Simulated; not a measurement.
Layered crystal of TaS2, relaxed:

```xyz
3
Lattice="1.6504 0.9529 5.9604 -1.6504 0.9529 5.9604 0.0000 -1.9057 5.9604" Properties=species:S:1:pos:R:3 pbc="T T T"
Ta    0.0000    0.0000   14.9009
S     0.0000    0.0000    7.3711
S     0.0000    0.0000   10.5042
```

Level of theory: DFT PBE+D3(BJ), scalar-relativistic, plane waves, PAW. Plane waves to 420 eV, a k mesh through Γ of 15×15×15 on the computed 3-atom cell and Gaussian smearing (0.10 eV); no spin polarisation.

Q: What does it cost to take out one layer and relax it free-standing?

A: 34.5 meV/Å² (108 meV/atom). The layer's area changes by +0.7 %. The layer is isolated along c and computed on a 15×15×1 mesh.

Gaps are read on the k meshes alone.

Spin-orbit coupling is left out, which matters for the bands of heavy elements. Spin polarisation was left out, and a magnetic state may lie lower.

The reference crystal is a form of TaS2, which isn't its usual structure.

Time and hardware: of two of the runs behind this (PBE+D3(BJ) cell relaxation; inputs of 3 atoms), the shorter took 46 s of wall time and the longer 80 s, on 1 to 2 threads of Arm Neoverse V2 or Intel Xeon Platinum 8488C (Sapphire Rapids). The hosts were shared with other jobs. The program was a development build.
